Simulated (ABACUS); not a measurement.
SnTe: equation of state with HLE16

SnTe:

```
Te Sn
1.0
     0.00000    3.15085    3.15085
     3.15085    0.00000    3.15085
     3.15085    3.15085    0.00000
Te Sn
1 1
Direct
  0.50000 0.50000 0.50000
  0.00000 0.00000 0.00000
```

```
Program                                       : ABACUS 3.10.1
Task                                          : equation of state
Functional                                    : HLE16
Potentials or basis                           : GBRV ultrasoft 1.5 PBE
Cutoff                                        : 544 eV
Density cutoff                                : 4354 eV
Basis                                         : plane waves
k mesh                                        : 6 × 6 × 6
Occupations                                   : fermi-dirac, width 0.05 eV
Spin                                          : no spin polarisation
Radial cutoff of the potentials (pseudo_rcut) : 10 bohr
SCF threshold on the density                  : 1e-08
Max SCF steps                                 : 100
Eigensolver                                   : dav
Mixing                                        : broyden
Mixing share                                  : 0.7
Symmetry key                                  : 1
Bands                                         : 14
```

```yaml
Equilibrium_volume: "27.45 Å³/atom (rough: see the caveat)"
Bulk_modulus: 51 GPa (rough)
```

Energy against volume, from the lowest point:
| volume (Å³/atom) | energy (meV/atom) |
| --- | --- |
| 29.404 | 0.00 |
| 30.656 | 28.70 |
| 31.907 | 66.73 |
| 33.158 | 111.91 |

All runs of the series together: 63 s on 4 threads of Intel(R) Xeon(R) Platinum 8488C (Sapphire Rapids) (shared host).

Caveat: the potentials were made for a functional far from this one; the minimum lies near or beyond the end of the volumes run; the potentials were made for another functional, which shifts forces and pressure. Spin-orbit coupling is left out, which matters for the levels of Te.
